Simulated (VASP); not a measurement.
NaCrO2:

```xyz
4
Lattice="1.4954 0.8634 5.2541 -1.4954 0.8634 5.2541 0.0000 -1.7267 5.2541" Properties=species:S:1:pos:R:3 pbc="T T T"
Cr    0.0000    0.0000    0.0000
Na    0.0000    0.0000    7.8812
O     0.0000    0.0000   11.5507
O     0.0000    0.0000    4.2116
```

The cell is a database's computed one.

| Property | Result |
| --- | --- |
| Program | VASP 6.6.1 |
| Task | relaxation of cell and atoms |
| Functional | PBEsol |
| Dispersion | D4 |
| Potentials or basis | VASP PAW PBE potentials, release 64 (Cr_pv, Na_pv, O) |
| Cutoff | 600 eV |
| k mesh | 10 × 10 × 10 |
| Occupations | fermi-dirac, width 0.05 eV |
| Spin | collinear spin, ferromagnetic start |
| Starting moments | [3.0, 0.0, 0.0, 0.0] μB |

At the start: pressure -3.3 GPa; volume 10.18 Å³/atom.

Problem. How do energy, volume and symmetry change on relaxing?

Solution. Over 6 steps the energy falls by 2.5 meV/atom and the volume is 10.01 Å³/atom (-1.6 %); space group R-3m (No. 166, to 0.05 Å); moment 3.00 μB per cell.

Step by step:
| step | energy change (eV) | largest force (eV/Å) | pressure (GPa) | volume (Å³) |
| --- | --- | --- | --- | --- |
| 1 | 0.0000 | 0.3154 | -3.30 | 40.70 |
| 2 | -0.0036 | 0.2169 | 2.94 | 39.48 |
| 3 | -0.0100 | 0.0275 | 0.06 | 40.01 |
| 4 | -0.0100 | 0.0209 | 0.20 | 40.00 |
| 5 | -0.0100 | 0.0029 | 0.11 | 40.03 |
| 6 | -0.0100 | 0.0050 | 0.05 | 40.05 |

Final structure:
```xyz
4
Lattice="1.4873 0.8587 5.2265 -1.4873 0.8587 5.2265 0.0000 -1.7174 5.2265" Properties=species:S:1:pos:R:3 pbc="T T T"
Cr    0.0000    1.7174   10.4529
Na    0.0000    0.0000    7.8397
O     0.0000    0.0000   11.4794
O     0.0000    0.0000    4.2000
```

Caveat: the PAW data sets were made with another functional, which shifts forces and pressure a little; a cell with one magnetic atom can't hold antiferromagnetic order, which such compounds often take.

Timing: the PBEsol+D4 cell relaxation behind this (4 atoms in its input) took 37 min (wall time) on one MPI rank of Intel Xeon Platinum 8259CL (Skylake/Cascade Lake). Command: `mpirun -np 1 vasp_std > vasp.out`. The host was shared, so the time is rough.
